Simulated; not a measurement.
Property card for Ga₂Se₃

Theory: DFT PBE, scalar-relativistic, plane waves, PAW.

Cutoff 420 eV; k points 6×6×4 on the computed 10-atom cell (Γ-centred); Gaussian smearing, width 0.02 eV; no spin polarisation.

The structure is relaxed at this level of theory with its symmetry kept. Whether it is the stable form of this composition wasn't checked.

```
Ga Se
1.0
     3.40296   -5.99107   -0.01138
     3.40296    5.99107   -0.01138
    -2.13834    0.00000    6.42082
Ga Se
4 6
Cartesian
  1.0604 3.0037 6.3766
  2.1296 -3.0037 3.1662
  3.4114 -1.0232 -0.0188
  2.3423 1.0232 3.1916
  2.1934 -3.0879 0.6837
  1.1242 3.0879 3.8941
  2.0535 0.9305 0.7197
  0.9843 -0.9305 3.9301
  5.6070 -1.0352 0.8647
  4.5379 1.0352 4.0751
```

Formation energy from the elements' standard states (uncorrected)?

-0.588 eV/atom.

Kohn–Sham band gap?

1.04 eV, direct at Γ.

Löwdin character of the top 1 eV of the valence band?

Se 4p 91 %.

Löwdin character of the lowest 1 eV of the conduction band?

Se 4p 42 %, Ga 4s 35 %, Ga 4p 13 %, Se 4s 7 %.

Electron masses at the edge by Cartesian direction of the standard setting (m_e; degenerate bands sorted by energy; no spin-orbit coupling)?

x: 0.16; y: 0.16; z: 0.12.

Hole masses at the edge by Cartesian direction of the standard setting (m_e; degenerate bands sorted by energy; no spin-orbit coupling)?

x: 1.1; y: 1.3; z: 0.14.

Bader charges (e)?

Ga (2 in the cell) 0.95, Ga (2 in the cell) 0.96, Se (2 in the cell) -0.64, Se (2 in the cell) -0.64, Se (2 in the cell) -0.62.

Run times: 4 of the runs behind this (inputs of 3 to 10 atoms) needed 9.8 s to 5 min of wall time each, on 1 to 2 threads of Intel Xeon Platinum 8488C (Sapphire Rapids), where recorded. For example: PBE single point, 5 min on 2 threads. Launch command of the longest: `dft run input.yaml --threads 2 --pin off --max-ram 5120MiB --backend cpu --events-out ev --progress --plain --runs-dir out`. Some hosts were shared, so the times are rough. The program was a development build.
